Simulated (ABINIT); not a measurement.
The system is TiSeS.

```
Se Ti S
1.0
     3.48827    0.00000    0.00000
    -1.74413    3.02093    0.00000
     0.00000    0.00000    6.18189
Se Ti S
1 1 1
Direct
  0.66667 0.33333 0.24321
  0.33333 0.66667 0.98598
  0.00000 0.00000 0.77081
```

The cell comes from a database or a generator and needn't be the stable form of this composition.

- Program: ABINIT 10.8.3 (patched build)
- Task: relaxation of cell and atoms
- Functional: PBEsol
- Potentials or basis: PseudoDojo NC SR PBEsol v0.4.1 standard
- Cutoff: 1170 eV
- k mesh: 5 × 5 × 3
- Occupations: fermi-dirac, width 0.05 eV
- Spin: no spin polarisation

At the start: pressure -2.8 GPa; volume 21.71 Å³/atom.

**Question.** How do energy, volume and symmetry change on relaxing?

**Answer.** Over 13 steps the energy falls by 19.0 meV/atom and the volume is 19.68 Å³/atom (-9.4 %); space group P3m1 (No. 156, to 0.05 Å).

Step by step:
| step | energy change (eV) | largest force (eV/Å) | pressure (GPa) | volume (Å³) |
| --- | --- | --- | --- | --- |
| 1 | 0.0000 | 0.1839 | -2.81 | 65.14 |
| 2 | -0.0122 | 0.1772 | -2.14 | 64.59 |
| 3 | -0.0365 | 0.3812 | 0.70 | 62.32 |
| 4 | -0.0394 | 0.3253 | 0.51 | 62.31 |
| 5 | -0.0455 | 0.0695 | -0.20 | 62.13 |
| 6 | -0.0458 | 0.0609 | -0.22 | 62.11 |
| 7 | -0.0476 | 0.1338 | -0.14 | 61.67 |
| 8 | -0.0483 | 0.1800 | -0.06 | 61.39 |
| 9 | -0.0507 | 0.2729 | 0.20 | 60.38 |
| 10 | -0.0532 | 0.2882 | 0.40 | 59.31 |
| 11 | -0.0556 | 0.1856 | 0.33 | 58.75 |
| 12 | -0.0570 | 0.0218 | 0.02 | 58.94 |
| 13 | -0.0571 | 0.0012 | 0.00 | 59.04 |

Final structure:
```
Se Ti S
1.0
     3.39493    0.00000    0.00000
    -1.69746    2.94010    0.00000
     0.00000    0.00000    5.91508
Se Ti S
1 1 1
Direct
  0.66667 0.33333 0.26061
  0.33333 0.66667 0.98485
  0.00000 0.00000 0.75455
```

Caveat: the k mesh is coarse (spacing up to 0.42 Å⁻¹), so the values aren't converged; this functional lacks dispersion, which binds the layers, so the pressure and a relaxed spacing across them are unreliable.

The PBEsol cell relaxation behind this (3 atoms in its input) took 21 min on one thread of Arm Neoverse V1. The command was `abinit run.abi > log 2>&1`. The host was shared, so the time is rough.
